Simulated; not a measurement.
ScGa3:

```
CELL_PARAMETERS angstrom
4.09500 0.00000 0.00000
0.00000 4.09500 0.00000
0.00000 0.00000 4.09500
ATOMIC_POSITIONS crystal
Ga 0.50000 0.50000 0.00000
Ga 0.50000 0.00000 0.50000
Ga 0.00000 0.50000 0.50000
Sc 0.00000 0.00000 0.00000
```

* Program: an electronic-structure code
* Task: relaxation of cell and atoms
* Functional: RPBE
* Dispersion: D3(BJ)
* Potentials or basis: built-in PAW
* Cutoff: 420 eV (not typed: the program's choice for these potentials)
* k mesh: 7 × 7 × 7
* Occupations: fermi-dirac, width 0.05 eV
* Spin: no spin polarisation

At the start: volume 17.17 Å³/atom.

Problem. Where does the relaxation end?

Solution. It ends after 8 steps and the volume is 13.76 Å³/atom (-19.9 %); space group Pm-3m (No. 221, to 0.05 Å).

The path:
| step | energy change (eV) | largest force (eV/Å) | volume (Å³) |
| --- | --- | --- | --- |
| 1 | 0.0000 | 0.0000 | 68.67 |
| 2 | -0.9262 | 0.0000 | 59.11 |
| 3 | -1.0188 | 0.0000 | 53.22 |
| 4 | -1.0467 | 0.0000 | 55.29 |
| 5 | -1.0474 | 0.0000 | 55.05 |
| 6 | -1.0420 | 0.0000 | 55.05 |
| 7 | -1.0420 | 0.0000 | 55.03 |
| 8 | -1.0420 | 0.0000 | 55.03 |

Final structure:
```
CELL_PARAMETERS angstrom
3.80354 0.00000 0.00000
0.00000 3.80354 0.00000
0.00000 0.00000 3.80354
ATOMIC_POSITIONS crystal
Ga 0.50000 0.50000 0.00000
Ga 0.50000 0.00000 0.50000
Ga 0.00000 0.50000 0.50000
Sc 0.00000 0.00000 0.00000
```

Caveat: the volume moved by over 15 %; the plane-wave basis is chosen anew once the cell has moved, so the energies of steps on either side of that aren't comparable; the volume moved by -20 % from the deposited cell, more than functionals usually miss; pairwise dispersion overbinds metals, which lowers pressure and volume; the PAW data sets come from PBE, with cores solved anew for the run's functional, which leaves a small shift of forces and pressure.

Cost: the RPBE+D3(BJ) cell relaxation behind this (4 atoms in its input) took 12 s of wall time on 2 threads of Arm Neoverse V2, with a peak memory of 0.37 GiB. Command: `dft run input.yaml --threads 2 --pin off --max-ram 5632MiB --backend cpu --events-out ev --progress --plain --runs-dir out`. The host was shared with other jobs. The program was a development build.
